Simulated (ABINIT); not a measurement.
The system is ScSi.

```
Sc Si
1.0
     1.99696   -4.95349    0.00000
     1.99696    4.95349    0.00000
     0.00000    0.00000    3.66745
Sc Si
2 2
Direct
  0.86079 0.13921 0.25000
  0.13921 0.86079 0.75000
  0.58056 0.41944 0.25000
  0.41944 0.58056 0.75000
```

The cell is a database's computed one.

| Property | Result |
| --- | --- |
| Program | ABINIT 10.8.3 (patched build) |
| Task | relaxation of cell and atoms |
| Functional | PBEsol |
| Potentials or basis | JTH PAW PBE v2.0 |
| Cutoff | 408 eV |
| k mesh | 5 × 5 × 5 |
| Occupations | fermi-dirac, width 0.05 eV |
| Spin | no spin polarisation |

At the start: pressure -2.7 GPa; volume 18.14 Å³/atom.

Q: Where does the relaxation end?

A: Over 10 steps the energy falls by 5.2 meV/atom and the volume is 17.65 Å³/atom (-2.7 %); space group Cmcm (No. 63, to 0.05 Å).

The path:
```
step  energy change (eV)  largest force (eV/Å)  pressure (GPa)  volume (Å³)
   1              0.0000                0.0698           -2.72        72.56
   2             -0.0096                0.0699           -1.90        71.95
   3             -0.0196                0.0564            0.23        70.50
   4             -0.0199                0.0456            0.15        70.54
   5             -0.0207                0.0090            0.00        70.62
   6             -0.0207                0.0083            0.00        70.62
   7             -0.0207                0.0050            0.00        70.62
   8             -0.0207                0.0019            0.00        70.62
   9             -0.0207                0.0005            0.00        70.62
  10             -0.0207                0.0003            0.00        70.62
```

Final structure:
```xyz
4
Lattice="1.9645 -4.9071 0.0000 1.9645 4.9071 0.0000 0.0000 0.0000 3.6627" Properties=species:S:1:pos:R:3 pbc="T T T"
Sc    1.9645   -3.5444    0.9157
Sc    1.9645    3.5444    2.7470
Si    1.9645   -0.7969    0.9157
Si    1.9645    0.7969    2.7470
```

Caveat: the PAW data sets were made with another functional, which shifts forces and pressure a little.

The PBEsol cell relaxation behind this (4 atoms in its input) took 12 min of wall time on one thread of Arm Neoverse V2. The command was `abinit run.abi > log 2>&1`. The host was shared, so the time is rough.
